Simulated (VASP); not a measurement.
Crystal: InTe.

```
CELL_PARAMETERS angstrom
0.00000 3.08000 3.08000
3.08000 0.00000 3.08000
3.08000 3.08000 0.00000
ATOMIC_POSITIONS crystal
Te 0.50000 0.50000 0.50000
In 0.00000 0.00000 0.00000
```

| Property | Result |
| --- | --- |
| Program | VASP 6.6.1 |
| Task | relaxation of cell and atoms |
| Functional | RPBE |
| Potentials or basis | VASP PAW PBE potentials, release 64 (Te, In_d) |
| Cutoff | 600 eV |
| k mesh | 8 × 8 × 8 |
| Occupations | fermi-dirac, width 0.05 eV |
| Spin | no spin polarisation |

At the start: pressure 4.7 GPa; volume 29.22 Å³/atom.

Q: Where does the relaxation end?

A: Over 3 steps the energy falls by 42.1 meV/atom and the volume is 32.41 Å³/atom (+10.9 %); space group Fm-3m (No. 225, to 0.05 Å).

The path:
```tsv
step	energy change (eV)	largest force (eV/Å)	pressure (GPa)	volume (Å³)
1	0.0000	0.0000	4.66	58.44
2	-0.0824	0.0000	-0.54	65.92
3	-0.0843	0.0000	0.02	64.83
```

Final structure:
```
CELL_PARAMETERS angstrom
0.00000 3.18846 3.18846
3.18846 0.00000 3.18846
3.18846 3.18846 0.00000
ATOMIC_POSITIONS crystal
Te 0.50000 0.50000 0.50000
In 0.00000 0.00000 0.00000
```

Caveat: the PAW data sets were made with another functional, which shifts forces and pressure a little; the volume moved by +11 % from the deposited cell, more than functionals usually miss.

Timing: the RPBE cell relaxation behind this (2 atoms in its input) took 76 s (wall time) on one MPI rank of Intel Xeon Platinum 8259CL (Skylake/Cascade Lake). Command: `mpirun -np 1 vasp_std > vasp.out`. The host was shared with other jobs.
